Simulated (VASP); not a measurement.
Write the native input for VASP 6.6.1 that does the following.

```yaml
Task: single point
Functional: PBE
Potentials_or_basis: VASP PAW PBE potentials, release 64 (Al, Pt)
Cutoff: 520 eV
k_mesh: 6 × 6 × 6
Occupations: gaussian, width 0.1 eV
Spin: no spin polarisation
Dipole_correction: no
Further_INCAR_settings: ALGO = Normal; EDIFF = 1e-06; NBANDS = 14
```

The structure of AlPt lies in POSCAR:

```
AlPt
1.0
    3.0915460000      0.0000000000      0.0000000000
    0.0000000000      3.0915460000      0.0000000000
    0.0000000000      0.0000000000      3.0915460000
Al Pt
1 1
Direct
    0.0000000000      0.0000000000      0.0000000000
    0.5000000000      0.5000000000      0.5000000000
```

Measurements of this composition are mostly on another form, of space group No. 198.

The input as run:

INCAR

```
ALGO = Normal ; EDIFF = 1E-6
ENCUT = 520 ; GGA = PE
ISIF = 2 ; ISMEAR = 0
LASPH = T ; LCHARG = F
LREAL = F ; LWAVE = F
NBANDS = 14 ; NELM = 100
PREC = Accurate ; SIGMA = 0.1
```

KPOINTS

```
k-points
0
Gamma
  6 6 6
```

Potentials or basis: VASP PAW PBE potentials, release 64 (Al, Pt).

Run with:

```console
$ cat potpaw_PBE.64/Al/POTCAR potpaw_PBE.64/Pt/POTCAR > POTCAR
$ mpirun -np 1 vasp_std > vasp.out
```

It gave:

```yaml
Pressure: -0.1 GPa
Band_gap_on_the_k_mesh: none (metal or under the smearing width)
```

Wall time 2.5 s on 1 thread of Intel(R) Xeon(R) 6975P-C (Granite Rapids) (shared host), peak memory 0.13 GiB.
